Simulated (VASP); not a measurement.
Runs of VASP 6.6.1 on MnH2O2 (Pyrochroite). The structure is trigonal, space group P-3m1 (No. 164). The conventional cell has a = 3.250 Å, b = 3.250 Å, c = 4.480 Å, α = 90.00°, β = 90.00°, γ = 120.00°. Mn (site symmetry -3m) is surrounded by 6 O at 2.13 Å. Around O (site symmetry 3m) lie 1 H at 0.99 Å. H (site symmetry 3m) is surrounded by 1 O at 0.99 Å. 

```tsv
task	level	potentials or basis	spin	U	cell	smearing	other keys	gap on the mesh (eV)	pressure (GPa)	moment (μB)	largest force (eV/Å)
single point	PBE	VASP PAW PBE potentials, release 64 (Mn_pv, O, H)	collinear, ferromagnetic start	-	as given	gaussian 0.05 eV	-	0.29	(b)	5.00	1.27
Berry-phase polarisation	optB88-vdW	VASP PAW PBE potentials, release 64 (Mn_pv, O, H)	collinear, ferromagnetic start	-	cell strained at random at fixed volume	fermi-dirac 0.05 eV	-	-	-	5.00	-
optical spectrum	PBEsol+D4+U	VASP PAW PBE potentials, release 54 (Mn_pv, O, H)	collinear, random start	Mn d U = 6 eV	as given	gaussian 0.1 eV	-	1.66	7.7	5.00	1.24
optical spectrum	LDA+U	VASP PAW LDA potentials, release 64 (Mn_pv, O, H)	collinear, ferromagnetic start	Mn d U = 7 eV	volume scaled by 0.92	tetrahedron	-	(a)	20.5	5.00	1.22
hyperfine couplings	PBEsol	VASP PAW PBE potentials, release 64 (Mn_pv, O, H)	collinear, ferromagnetic start	-	as given	tetrahedron	ISMEAR = -5; SIGMA = 0.005	(d)	6.5	5.00	(c)
```

Alike in all rows: k mesh 9 × 9 × 6; cutoff (eV) 520.

Problem. Fill in the values left out.

Solution. (a) 1.91; (b) 11.2; (c) 0.82; (d) 0.12.

Caveats: a cell with one magnetic atom can't hold antiferromagnetic order, which such compounds often take; an odd mesh through Γ misses points on the zone boundary, where band edges often lie (some runs); the PAW data sets were made with another functional, which shifts forces and pressure a little (some runs); spectra need much finer meshes, so this one isn't converged (some runs); independent-particle spectra lack excitons (some runs); forces of over 1 eV/Å show positions far from the minimum, so gaps and moduli don't describe the material at rest (some runs).

Time and hardware: 4 timed runs behind this (inputs of 5 atoms) needed 48 s to 2.2 min of wall time each, on one MPI rank of Intel Xeon 6975P-C (Granite Rapids). For example: PBE single point, 48 s. Launch command: `mpirun -np 1 vasp_std > vasp.out`. The hosts were shared, so the times are rough.
